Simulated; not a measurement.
# LaPd3: one input, then a changed one

The cell is COD entry 1523422, as deposited and not checked against the literature; nothing was relaxed.

First run: DFT, PBE, PAW with the program's default frozen-core files, scalar-relativistic.

Command: `dft run input.yaml --threads 1 --pin off --max-ram 3072MiB --backend cpu --events-out ev --progress --plain --runs-dir out` The run took about 15 s on 1 thread of a shared machine.

```yaml
crystal:
  lattice:
    - [4.228, 0.0, 0.0]
    - [0.0, 4.228, 0.0]
    - [0.0, 0.0, 4.228]
  atoms:
    - { symbol: La, position: [0.0, 0.0, 0.0] }
    - { symbol: Pd, position: [0.0, 0.5, 0.5] }
    - { symbol: Pd, position: [0.5, 0.0, 0.5] }
    - { symbol: Pd, position: [0.5, 0.5, 0.0] }
kpoints:
  mp_grid: { grid: [9, 9, 9] }
  band_path:
    path:
      - [0.0, 0.0, 0.0]
      - [0.0, 0.5, 0.0]
      - [0.5, 0.5, 0.0]
      - [0.0, 0.0, 0.0]
      - [0.5, 0.5, 0.5]
      - [0.0, 0.5, 0.0]
      - [0.5, 0.5, 0.5]
      - [0.5, 0.5, 0.0]
    npoints: 8
scf:
  occupations: { method: fermi_dirac, width: 0.03 }
hamiltonian:
  xc: pbe
  pseudopotentials: { kind: paw }
output:
  forces: true
  stress: true
  eigenvalues: true
  efg: { contact_densities: true }
  populations: true
  bader: true
  dos: { projected: true, de: 0.2, e_range: [-14, 8] }
  write_density: true
  write_potential: true
  elf: true
  volumetric_format: npy
```

Result: converged; pressure 0.21 GPa; 6 SCF iterations.

Spin polarisation is left out, and whether a magnetic state lies lower isn't shown here.

Spin–orbit coupling is left out, though it moves levels of the heavy atoms by tenths of an eV or more.

The input is then changed:

```diff
@@ -10,5 +10,5 @@
     - { symbol: Pd, position: [0.5, 0.5, 0.0] }
 kpoints:
-  mp_grid: { grid: [9, 9, 9] }
+  mp_grid: { grid: [6, 6, 6] }
   band_path:
     path:
@@ -33,9 +33,3 @@
   efg: { contact_densities: true }
   populations: true
-  bader: true
-  dos: { projected: true, de: 0.2, e_range: [-14, 8] }
-  write_density: true
-  write_potential: true
-  elf: true
-  volumetric_format: npy
```

Q: Predict the outcome of the changed run.

A: It converged; energy at zero smearing +12.0 meV/atom from the first run; pressure 0.52 GPa; 6 SCF iterations.
